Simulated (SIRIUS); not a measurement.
## TiS2 in SIRIUS: convergence with lmax of the augmentation

Crystal: TiS2.

```
CELL_PARAMETERS angstrom
3.41200 0.00000 0.00000
-1.70600 2.95488 0.00000
0.00000 0.00000 5.69500
ATOMIC_POSITIONS crystal
Ti 0.01780 0.99727 0.99978
S 0.66940 0.33265 0.74946
S 0.33983 0.65953 0.25554
```

The cell isn't the ideal one: atoms moved at random.

```yaml
Program: SIRIUS 7.12.0
Task: convergence study
Functional: PBEsol
Potentials_or_basis: all-electron FP-LAPW
Cutoff: 205 eV
Basis: apw+lo standard
k_mesh: 6 × 6 × 4
Occupations: fermi-dirac, width 0.05 eV
Spin: no spin polarisation
```

These are the settings of the first run; the series varies lmax of the augmentation, with any setting tied to it.

Hardware: 1 thread of Arm Neoverse V1, on a shared host.

Task: The values tried are 4, 5, 6, 8, 10, 12, 14, loosest first. From which on does the energy stay within 1 meV/atom of the tightest run that finished?

Result: From 10 on.

| lmax of the augmentation | energy less the tightest run, at zero smearing (meV/atom) | largest force (eV/Å) | SCF cycles | CPU time (s) | peak memory (GiB) |
| --- | --- | --- | --- | --- | --- |
| 4 | -171.09 | 1.604 | 11 | 170 | 0.48 |
| 5 | -48.15 | 0.887 | 11 | 180 | 0.52 |
| 6 | -12.25 | 0.656 | 11 | 200 | 0.56 |
| 8 | -1.11 | 0.576 | 11 | 250 | 0.66 |
| 10 | -0.06 | 0.570 | 11 | 310 | 0.79 |
| 12 | 0.00 | 0.570 | 11 | 390 | 0.96 |
| 14 | 0.00 | 0.570 | 11 | 470 | 1.2 |

Against the tightest run, the largest force stays within 0.005 eV/Å from 10 on. The tightest run that finished is the yardstick and may itself not be fully converged.
